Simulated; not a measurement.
The system is KRuN.

```
CELL_PARAMETERS angstrom
2.84110 -1.64553 0.00000
2.84110 1.64553 0.00000
-1.89152 0.00000 5.60289
ATOMIC_POSITIONS crystal
Ru 0.42294 0.42294 0.54549
K 0.92771 0.92771 0.05918
N 0.73135 0.73135 0.46833
```

The cell comes from a database or a generator and needn't be the stable form of this composition.

* Program: an electronic-structure code
* Task: single point
* Functional: PBE
* Potentials or basis: built-in PAW
* Cutoff: 420 eV (not typed: the program's choice for these potentials)
* k mesh: 9 × 9 × 5
* Occupations: fermi-dirac, width 0.05 eV
* Spin: no spin polarisation

On this cell: pressure -1.1 GPa; largest force 0.165 eV/Å; band gap on the k mesh 0.59 eV, indirect (least direct gap 1.23 eV).

The same run follows on a disturbed copy (atoms moved at random, drawn with an rms of 0.05 Å):

```
Ru K N
1.0
     2.84110   -1.64553    0.00000
     2.84110    1.64553    0.00000
    -1.89152    0.00000    5.60289
Ru K N
1 1 1
Direct
  0.41738 0.42029 0.54131
  0.91660 0.93386 0.06447
  0.74233 0.73638 0.47814
```

Problem. What changes?

Solution. The energy moves by +13.0 meV/atom; pressure 0.9 GPa; largest force 1.033 eV/Å; band gap on the k mesh 0.61 eV, indirect (least direct gap 1.15 eV).

Forces on the atoms (eV/Å):
```
Ru   0.627 -0.248  0.783
K    0.024 -0.026 -0.130
N   -0.651  0.274 -0.653
```

Stress tensor (GPa, compression positive):
```
-0.49 -0.65  0.55
-0.65  2.63 -0.19
 0.55 -0.19  0.50
```

Caveats: odd divisions of the mesh miss points on the zone boundary, where band edges often lie, so the gap on the mesh can be too wide.

A k mesh can miss the band edges.

Of two timed runs behind this (PBE single point; inputs of 3 atoms), the shorter took 5.3 s of wall time and the longer 8.8 s, on 2 threads of Arm Neoverse V1. Launch command: `dft run input.yaml --threads 2 --pin off --max-ram 5120MiB --backend cpu --events-out ev --progress --plain --runs-dir out`. The hosts were shared with other jobs. The program was a development build.
